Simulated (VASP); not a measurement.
Crystal: HfSc.

```
Hf Sc
1.0
     3.24012    0.00000    0.00000
    -1.62006    2.80603    0.00000
     0.00000    0.00000    5.10413
Hf Sc
1 1
Direct
  0.65244 0.31179 0.45760
  0.34756 0.68821 0.04240
```

The cell comes from a database or a generator and needn't be the stable form of this composition.

The cell isn't the ideal one: atom 1 moved 0.45 Å.

- Program: VASP 6.6.1
- Task: relaxation of cell and atoms
- Functional: r2SCAN
- Potentials or basis: VASP PAW PBE potentials, release 64 (Hf_pv, Sc_sv)
- Cutoff: 600 eV
- k mesh: 7 × 7 × 4
- Occupations: methfessel-paxton, width 0.1 eV
- Spin: no spin polarisation

At the start: pressure 4.5 GPa; volume 23.20 Å³/atom.

Q: How do energy, volume and symmetry change on relaxing?

A: Over 17 steps the energy falls by 233.9 meV/atom and the volume is 23.22 Å³/atom (+0.1 %); space group P-6m2 (No. 187, to 0.05 Å).

The path:
```tsv
step	energy change (eV)	largest force (eV/Å)	pressure (GPa)	volume (Å³)
1	0.0000	2.5916	4.54	46.41
2	-0.3131	0.2427	-5.70	50.87
3	-0.3310	0.4924	-4.12	49.91
4	-0.4053	0.3528	0.88	46.34
5	-0.4055	0.3450	1.22	46.14
6	-0.4402	0.3133	1.04	46.08
7	-0.4596	0.1561	0.63	45.95
8	-0.4603	0.1346	0.66	45.97
9	-0.4651	0.0627	-0.75	46.75
10	-0.4655	0.0776	-0.47	46.58
11	-0.4665	0.0409	0.25	46.19
12	-0.4666	0.0481	0.13	46.27
13	-0.4671	0.0366	0.05	46.32
14	-0.4677	0.0121	-0.07	46.43
15	-0.4678	0.0052	0.10	46.34
16	-0.4678	0.0071	0.07	46.35
17	-0.4678	0.0031	-0.05	46.44
```

Final structure:
```
CELL_PARAMETERS angstrom
3.23194 -0.00025 0.00027
-1.61616 2.80013 0.00049
0.00122 0.00326 5.13165
ATOMIC_POSITIONS crystal
Hf 0.66642 0.33303 0.49997
Sc 0.33358 0.66697 0.00003
```

Caveat: the PAW data sets were made with another functional, which shifts forces and pressure a little.

The r2SCAN cell relaxation behind this (2 atoms in its input) needed 39 min of wall time on one MPI rank of Intel Xeon Platinum 8488C (Sapphire Rapids). Command: `mpirun -np 1 vasp_std > vasp.out`. The host was shared with other jobs.
